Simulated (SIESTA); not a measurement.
Sn2Pt:

```
Pt Sn
1.0
     0.00000    3.21250    3.21250
     3.21250    0.00000    3.21250
     3.21250    3.21250    0.00000
Pt Sn
1 2
Cartesian
  0.0000 0.0000 0.0000
  4.8187 4.8187 4.8187
  1.6062 1.6062 1.6062
```

```yaml
Program: SIESTA 5.4.2
Task: relaxation of cell and atoms
Functional: PBE
Potentials_or_basis: unnamed-code NC with PseudoDojo 0.4 standard (PBE files)
Basis: DZP (energy shift 0.003 Ry; two zetas on semicore shells)
Grid_cutoff: 800 Ry
Energy_shift: 0.003 Ry
k_mesh: 5 × 5 × 5
Occupations: fermi-dirac, width 0.05 eV
Spin: no spin polarisation
```

At the start: pressure 7.8 GPa; volume 22.10 Å³/atom.

Problem. How do energy, volume and symmetry change on relaxing?

Solution. Over 4 steps the energy falls by 36.8 meV/atom and the volume is 23.80 Å³/atom (+7.7 %); space group Fm-3m (No. 225, to 0.05 Å).

The path:
```csv
step,energy change (eV),largest force (eV/Å),pressure (GPa),volume (Å³)
1,0.0000,0.0000,7.81,66.31
2,-0.0828,0.0001,3.74,68.63
3,-0.1042,0.0002,-1.34,72.46
4,-0.1105,0.0002,-0.07,71.39
```

Final structure:
```xyz
3
Lattice="0.0001 3.2927 3.2927 3.2927 0.0001 3.2927 3.2927 3.2927 0.0001" Properties=species:S:1:pos:R:3 pbc="T T T"
Pt    0.0000    0.0000    0.0000
Sn    4.9391    4.9391    4.9391
Sn    1.6464    1.6464    1.6464
```

Caveat: short orbitals over semicore shells can move pressures by several GPa; the basis of atomic orbitals isn't converged, which shifts pressures, moduli and gaps.

Timing: the PBE cell relaxation behind this (3 atoms in its input) took 4.5 min of wall time on one thread of Arm Neoverse V2. Command: `siesta Sn2Pt.fdf > Sn2Pt.out 2>&1`. The host was shared with other jobs.
